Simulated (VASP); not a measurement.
**MnH2O2 under changes of volume**

One of the cells (10.267 Å³/atom); the others are scaled copies at fixed shape and fractional positions:

```
Mn O H
1.0
     3.63065    0.00000    0.00000
    -1.81532    3.14423    0.00000
     0.00000    0.00000    4.49712
Mn O H
1 2 2
Cartesian
  0.0000 2.0962 4.3948
  1.8153 1.0481 0.9306
  0.0000 0.0000 3.5788
  1.8153 1.0481 1.9134
  0.0000 0.0000 0.0766
```

The cell comes from a database or a generator and needn't be the stable form of this composition.

| Quantity | Value |
| --- | --- |
| Program | VASP 6.6.1 |
| Functional | PBE |
| Potentials or basis | VASP PAW PBE potentials, release 64 (Mn_pv, O, H) |
| Cutoff | 520 eV |
| k mesh | 9 × 9 × 6 |
| Occupations | fermi-dirac, width 0.05 eV |
| Spin | collinear spin, ferromagnetic start |
| Starting moments | [4.0, 0.0, 0.0, 0.0, 0.0] μB |

```csv
volume (Å³/atom),energy over the lowest point (meV/atom),pressure (GPa),gap on the mesh (eV),largest force (eV/Å)
9.462,9.60,6.0,0.77,1.220
9.664,3.32,3.5,0.78,0.786
9.865,0.00,1.3,0.78,0.488
10.267,1.11,-2.6,0.80,0.354
10.469,5.04,-4.2,0.81,0.687
10.670,?,?,?,?
```

Question: What does the run at 10.670 Å³/atom give?

Answer: Energy over the lowest point 10.95 meV/atom; pressure -5.7 GPa; gap on the mesh 0.82 eV; largest force 1.000 eV/Å.

Worked out: A Birch-Murnaghan fit of order 3 (a polynomial in V^(-2/3)) to the other rows has its minimum at 10.02 Å³/atom with B0 = V·E''(V) = 98 GPa and B' = 4.1 at fixed shape and positions, which overstates the stiffness. It gives 10.92 meV/atom at 10.670 Å³/atom, against the run's 10.95, and -dE/dV = -5.4 GPa, against -5.7. A straight line through the other rows of the gap, of slope 0.385 eV per unit of ln V, extrapolates to 0.82 eV, against the run's 0.82.

Energies are extrapolated to zero smearing.

Caveats: an odd mesh through Γ misses points on the zone boundary, where band edges often lie; a cell with one magnetic atom can't hold antiferromagnetic order, which such compounds often take; forces of over 1 eV/Å show positions far from the minimum, so gaps and moduli don't describe the material at rest (some runs).

Cost: 6 timed runs behind this (PBE equation of state; inputs of 5 atoms) took 66 to 73 s of wall time each (median 69 s), on one MPI rank of Intel Xeon 6975P-C (Granite Rapids). Launch command: `mpirun -np 1 vasp_std > vasp.out`. The hosts were shared with other jobs, which can slow a run.
